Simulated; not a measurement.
**GdTe**

```
Gd Te
1.0
     0.00000    3.11293    3.11293
     3.11293    0.00000    3.11293
     3.11293    3.11293    0.00000
Gd Te
1 1
Direct
  0.00000 0.00000 0.00000
  0.50000 0.50000 0.50000
```

Atom numbers follow the list: Gd1, Te2.

Structure from Materials Project entry mp-574283 (possibly hypothetical), not relaxed further.

Where the f shell is localised, expect the real compound to differ from this run without U.

The magnetic state is the one reached from the start moments; no search over orders was made, so it needn't be the ground state.

Spin–orbit coupling is left out, though it moves levels of the heavy atoms by tenths of an eV or more.

Methods: DFT, PBE, all-electron LAPW, scalar-relativistic; DFT, PBE, PAW with the program's default frozen-core files, scalar-relativistic.

For LAPW: a Γ-centred 9×9×9 k mesh, Fermi–Dirac smearing of 0.05 eV, basis error target 1 meV/atom, spin-polarised from start moments Gd1 7 μB. PAW takes a cutoff of 420 eV at this cell. The runs share mesh, smearing and spin set-up. Values come from LAPW unless marked.

```json
{
 "Moments in the spheres": "Gd1 6.82, Te2 -0.04 μB",
 "Volume per atom": "30.17 Å³"
}
```

Moment of the cell: what does the calculation give?

6.82 μB.

Band gap: what does the calculation give?

none: bands cross the Fermi level, a metal.

Predict this quantity. Pressure at this cell.

0.97 GPa.

Give the computed value. Density of states at the Fermi level (0.2 eV bin).

3.22 states/eV per cell.

Predict this quantity. Löwdin charges (with 0.08 e of the cell spilling out of the atomic basis, so their sizes and signs hang on that basis).

Gd1 0.18, Te2 -0.10 e.

Give the computed value. Bader charges (from the PAW run).

Gd1 +1.42, Te2 -1.42 e.

Timing: of two timed runs behind this (inputs of 2 atoms), the shorter took 34 s of wall time and the longer 75 s, on one thread (processor not recorded). Launch command: `dft run input.yaml --threads 1 --pin off --max-ram 3072MiB --backend cpu --events-out ev --progress --plain --runs-dir out`. The program was a development build.
